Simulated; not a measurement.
**LuRh₂Si₂ (ThCr2Si2-type structure)**

**What was measured.** From “Electronic Structure of LuRh2Si2: "Small" Fermi Surface Reference to YbRh2Si2”, 2013, arxiv:1305.4555, for a powder of LuRh2Si2 at 300 K: lattice constant a 4.006 ± 0.001 Å; lattice constant c 9.838 ± 0.003 Å.

Level of theory: DFT, PBE, scalar-relativistic, no spin polarisation; plane waves to 420 eV with PAW datasets, 10×10×10 k-mesh, Gaussian smearing of 0.05 eV. The datasets are the program's generated set soft_2.

```xyz
5
Lattice="-2.0153 2.0153 4.9561 2.0153 -2.0153 4.9561 2.0153 2.0153 -4.9561" Properties=species:S:1:pos:R:3 pbc="T T T"
Lu    0.0000    0.0000    0.0000
Rh    0.0000    2.0153    2.4781
Rh    2.0153    0.0000    2.4781
Si    0.0000    0.0000    3.7642
Si    0.0000    0.0000    6.1481
```

The Crystallography Open Database holds a cell of this formula and space group, from which this one stands far in volume, proportions or bonds. The database's entry of this formula in the relaxed cell's space group, I4/mmm, has axes of 4.005 × 4.005 × 9.830 Å and 15.77 Å³/atom (2000), the relaxed one 4.031 × 4.031 × 9.912 Å and 16.10.

The geometry was relaxed with PBE and stays fixed; the gap of the first row includes a band path, the others are on their meshes. A negative pressure means that the level wants a smaller cell.

```json
{"level": "PBE", "k-mesh": "10×10×10", "gap (eV)": "metal", "P (GPa)": "0.0", "f electrons (Löwdin)": "13.99", "rough cost (core-min)": "–"}
```

**Question.** One more run on this cell gave a gap of zero (metallic), a pressure of -3.2 GPa. Which level was it?
A. PBE with spin–orbit coupling (10×10×10)
B. r²SCAN (10×10×10, 500 eV)
C. PBEsol (10×10×10)
D. LDA (10×10×10)

**Answer.** B.

**Question.** One more run on this cell gave a gap of zero (metallic), a pressure of -5.4 GPa. Which level was it?
A. LDA (10×10×10)
B. PBE with spin–orbit coupling (10×10×10)
C. PBEsol (10×10×10)
D. r²SCAN (10×10×10, 500 eV)

**Answer.** C.

The levels offered and not asked for:
```json
{"level": "PBE with spin–orbit coupling", "k-mesh": "10×10×10", "gap (eV)": "metal", "P (GPa)": "-0.1", "f electrons (Löwdin)": "13.99", "rough cost (core-min)": "5"}
{"level": "LDA", "k-mesh": "10×10×10", "gap (eV)": "metal", "P (GPa)": "-9.4", "f electrons (Löwdin)": "13.99", "rough cost (core-min)": "0.4"}
```

**Reading the ladder.**

To first order a pressure P at this geometry moves the equilibrium volume by ΔV/V ≈ P/B0, with B0 = 158 GPa from PBE's equation of state: r²SCAN −3.22/158.4 = −2.0 %, about 15.8 Å³/atom; PBEsol −5.43/158.4 = −3.4 %, about 15.6 Å³/atom; LDA −9.40/158.4 = −5.9 %, about 15.1 Å³/atom (from 16.10). These are estimates, not relaxations.

The pressures rise from LDA over PBEsol to PBE. The gradient terms favour an uneven density and so weaken the binding; PBEsol's are smaller than PBE's, and LDA has none.

**Against experiment.** Measured lattice constant a of LuRh2Si2: 4.006 Å (300 K; powder; quoted in “Electronic Structure of LuRh2Si2: "Small" Fermi Surface Reference to YbRh2Si2”, 2013, arxiv:1305.4555). This calculation gives 4.031 Å (+0.6 %). A measured lattice constant c of LuRh2Si2 is 9.838 Å (300 K; powder; quoted in “Electronic Structure of LuRh2Si2: "Small" Fermi Surface Reference to YbRh2Si2”, 2013, arxiv:1305.4555); the calculated 9.912 Å misses it by +0.8 %. The calculation is for a static lattice, without zero-point motion or thermal expansion.

The cell is a metal with an odd number of electrons, and spin polarisation wasn't tried.

Pressures are a third of the stress tensor's trace; costs are rough, on shared cores (Arm Neoverse V2).
